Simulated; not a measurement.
KMgH₃ (Pm-3m)

All numbers below come from an electronic-structure code, DFT PBE, scalar-relativistic, plane waves, PAW.

Cutoff 420 eV; k points 8×8×8 on the computed 5-atom cell (Γ-centred); Gaussian smearing, width 0.02 eV; no spin polarisation.

The structure is relaxed at this level of theory with its symmetry kept. Whether it is the stable form of this composition wasn't checked.

Symmetry: Pm-3m, No. 221, cubic system. The conventional cell has a = 4.025 Å, b = 4.025 Å, c = 4.025 Å, α = 90.00°, β = 90.00°, γ = 90.00°. K (site symmetry m-3m) is surrounded by 12 H at 2.85 Å. Mg (site symmetry m-3m) is surrounded by 6 H at 2.01 Å. H (site symmetry 4/mmm) has 2 Mg at 2.01 Å as nearest neighbours.

```json
{
 "Volume per atom": "13.04 Å³",
 "Formation energy from the elements' standard states (uncorrected)": "-0.260 eV/atom",
 "Kohn–Sham band gap": "2.45 eV, indirect from X to R",
 "Löwdin character of the top 1 eV of the valence band": "H 1s 95 %",
 "Löwdin character of the lowest 1 eV of the conduction band": "Mg 3s 83 %, H 1s 9 %, unprojected 6 %",
 "Electron masses at the edge by Cartesian direction of the standard setting (m_e; degenerate bands sorted by energy; no spin-orbit coupling)": "x: 0.35; y: 0.35; z: 0.35",
 "Hole masses at the edge by Cartesian direction of the standard setting (m_e; degenerate bands sorted by energy; no spin-orbit coupling)": "x: 0.50; y: 0.50; z: 1.4",
 "Bulk modulus": "35 GPa",
 "Its pressure derivative": "3.7",
 "Electronic dielectric constant xx, yy, zz of the standard setting (independent particles)": "3.6, 3.6, 3.6",
 "Bader charges (e)": "K (1 in the cell) 0.77, Mg (1 in the cell) 1.60, H (3 in the cell) -0.79"
}
```

Cost: 15 of the runs behind this took 1.2 to 73 s of wall time each (median 4.1 s), on 1 to 4 threads of Intel Xeon Platinum 8488C (Sapphire Rapids), where recorded. Of these: PBE cell relaxation, 1.2 s on 4 threads; PBE single point (8 runs), 3.3 to 73 s each on one thread. Launch command of the longest: `dft run input.yaml --threads 1 --pin off --max-ram 2560MiB --backend cpu --events-out ev --progress --plain --runs-dir out`. Each time covers all that its run computed. Some hosts were shared, and the program was a development build.
